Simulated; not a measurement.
What a change of settings does to a run on AgBr

The cell comes from COD entry 1509151, which wasn't checked; take it as a given geometry. It differs from other determinations.

First run: DFT, PBE, all-electron LAPW, scalar-relativistic.

Command: `dft run input.yaml --threads 1 --pin off --max-ram 2048MiB --backend cpu --events-out ev --progress --plain --runs-dir out` The run took 18 s on 1 thread of Arm Neoverse V1 (shared host).

```yaml
crystal:
  lattice:
    - [0.0, 2.87015, 2.87015]
    - [2.87015, 0.0, 2.87015]
    - [2.87015, 2.87015, 0.0]
  atoms:
    - { symbol: Ag, position: [0.0, 0.0, 0.0] }
    - { symbol: Br, position: [0.5, 0.5, 0.5] }
kpoints:
  mp_grid: { grid: [8, 8, 8] }
scf:
  occupations: { method: fermi_dirac, width: 0.02 }
hamiltonian:
  xc: pbe
  pseudopotentials: { kind: all_electron, lapw: { basis_error: 0.001 } }
output:
  forces: true
  stress: true
relax:
  f_tol: 0.005
  max_steps: 80
  cell: {}
```

Result: converged; relaxed volume 24.934 Å³/atom; 18 SCF iterations in all.

The input is then changed:

```diff
@@ -8,5 +8,5 @@
     - { symbol: Br, position: [0.5, 0.5, 0.5] }
 kpoints:
-  mp_grid: { grid: [8, 8, 8] }
+  mp_grid: { grid: [8, 8, 8], shift: [0.5, 0.5, 0.5] }
 scf:
   occupations: { method: fermi_dirac, width: 0.02 }
@@ -21,3 +21,4 @@
   max_steps: 80
   cell: {}
+accuracy: low
```

What does the second run give?

It converged; energy at zero smearing 0.0 meV/atom from the first run; relaxed volume 24.933 Å³/atom; 18 SCF iterations in all.

The results part of its log:

```
basis re-selected at this cell: Δ(F+E_penalty+E_count) = -3.442e-7 eV, ΔP = +0.000 GPa vs the last step (what re-selecting the basis moved, after the strain that the cell walked since its last selection, with what the two solves' SCF thresholds leave and, on support functions, any second-order correction that the steps lacked; it is no measure of the basis error at this ecutwfc). This SCF's stress stands 3.76e-2 GPa from its target on what of the cell is left free (relax.cell.stress_tol is 5.00e-2 GPa) and its largest allowed force component is 3.42e-30 eV/Å (relax.f_tol is 5.00e-3 eV/Å): within both
SCF converged after 2 iterations
Free energy (F): -215582.086907 eV
Harris-Foulkes:  -215582.086907 eV  (|F-HF|=7.86e-10)
Internal energy: -215582.086907 eV  (E = F + TS)
E sigma→0 (E₀):  -215582.086907 eV
Fermi energy:    9.564446 eV
--- Per-component energies (eV) ---
  E_band       = -2239.595572
  E_kinetic    = 223954.544434
  E_xc         = -6578.297252
  E_electrostatic = -432958.334089  (all electrons and nuclei)
  E_smearing   = -0.000000  (= −TS)
  E_closure    = 0.000000  (closes the sum)
  E_atoms      = -215577.112466  (free atoms, spherical and without spin; not in F)
  Σ components = -215582.086907   (vs F -215582.086907, Δ=0.00e0)
  Basis errors (estimates in eV, not in F): energy 3.4e-4 per atom: plane waves 3.2e-4 (1.8e-4 summed), levels above the bands 6.4e-199, relativity 4.8e-8, radial functions 1.1e-5, core shells 1.9e-7; eigenvalues (radial functions only) 2.3e-6; not estimated: angular momenta, meshes, grids; target (lapw.basis_error) 1.0e-3; muffin-tin radii Br 1.340 Å, Ag 1.494 Å
--- Forces (eV/Å), atoms counted from 1 ---
  atom   1  Ag     0.00000000     0.00000000    -0.00000000
  atom   2  Br     0.00000000     0.00000000     0.00000000
  max |Σ_I F_I| component: 7.89e-30 eV/Å
--- Stress (GPa, compression-positive) ---
       -0.037077      -0.000241      -0.000241
       -0.000241      -0.037077      -0.000241
       -0.000241      -0.000241      -0.037077
  P = ⅓ Tr σ = -0.0371 GPa (-0.371 kbar)
--- Relaxed structure (3 steps of the walk, 3 accepted, 1 SCFs on fresh bases) ---
  F+E_penalty+E_count = -215582.08690734 eV   max|allowed force component| = 3.418e-30 eV/Å   (the final SCF, on the basis selected at the relaxed cell)
  cell:  # Å, volume = 49.8664 Å³
    - [-9.58306422518224e-5, 2.9213636650505572, 2.9213636650505572]
    - [2.9213636650505572, -9.583064225182999e-5, 2.9213636650505572]
    - [2.9213636650505572, 2.9213636650505572, -9.58306422518262e-5]
  atoms:
    - { symbol: Ag, position: [-1.7890607771551904e-34, 1.789279208359289e-34, 1.2525609752127304e-33] }
    - { symbol: Br, position: [0.5000000000000001, 0.5000000000000001, 0.5000000000000001] }
```
